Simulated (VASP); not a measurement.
The system is TiSe2.

```
Se Ti
1.0
     3.53600    0.00000    0.00000
    -1.76800    3.06227    0.00000
     0.00000    0.00000    6.00400
Se Ti
2 1
Direct
  0.66667 0.33333 0.74480
  0.33333 0.66667 0.25520
  0.00000 0.00000 0.00000
```

```yaml
Program: VASP 6.6.1
Task: relaxation of cell and atoms
Functional: RPBE
Dispersion: D4
Potentials_or_basis: VASP PAW PBE potentials, release 64 (Se, Ti_sv)
Cutoff: 600 eV
k_mesh: 9 × 9 × 5
Occupations: fermi-dirac, width 0.05 eV
Spin: no spin polarisation
```

At the start: pressure -1.5 GPa; volume 21.67 Å³/atom.

Problem. Where does the relaxation end?

Solution. Over 12 steps the energy falls by 9.0 meV/atom and the volume is 20.48 Å³/atom (-5.5 %); space group P-3m1 (No. 164, to 0.05 Å).

The path:
```tsv
step	energy change (eV)	largest force (eV/Å)	pressure (GPa)	volume (Å³)
1	0.0000	0.1491	-1.54	65.01
2	-0.0109	0.3401	0.64	63.07
3	-0.0110	0.3243	0.47	63.22
4	-0.0186	0.1271	0.01	62.80
5	-0.0193	0.0488	-0.17	62.63
6	-0.0227	0.0407	-0.11	62.29
7	-0.0266	0.0193	0.04	61.65
8	-0.0210	0.0439	0.48	60.36
9	-0.0271	0.0174	0.14	61.40
10	-0.0271	0.0152	0.14	61.35
11	-0.0269	0.0430	-0.28	61.59
12	-0.0271	0.0040	-0.01	61.43
```

Final structure:
```cif
data_structure
_symmetry_space_group_name_H-M 'P 1'
_symmetry_Int_Tables_number 1
_cell_length_a 3.4839
_cell_length_b 3.4839
_cell_length_c 5.8445
_cell_angle_alpha 90.000
_cell_angle_beta 90.000
_cell_angle_gamma 120.000
_cell_volume 61.43
loop_
_atom_site_label
_atom_site_type_symbol
_atom_site_fract_x
_atom_site_fract_y
_atom_site_fract_z
_atom_site_occupancy
Se1 Se 0.66667 0.33333 0.73388 1
Se2 Se 0.33333 0.66667 0.26612 1
Ti1 Ti 0.00000 0.00000 0.00000 1
```

Caveat: the PAW data sets were made with another functional, which shifts forces and pressure a little.

The RPBE+D4 cell relaxation behind this (3 atoms in its input) needed 3.5 min (wall time) on one MPI rank of Intel Xeon 6975P-C (Granite Rapids). Launch command: `mpirun -np 1 vasp_std > vasp.out`. The host was shared with other jobs, which can slow a run.
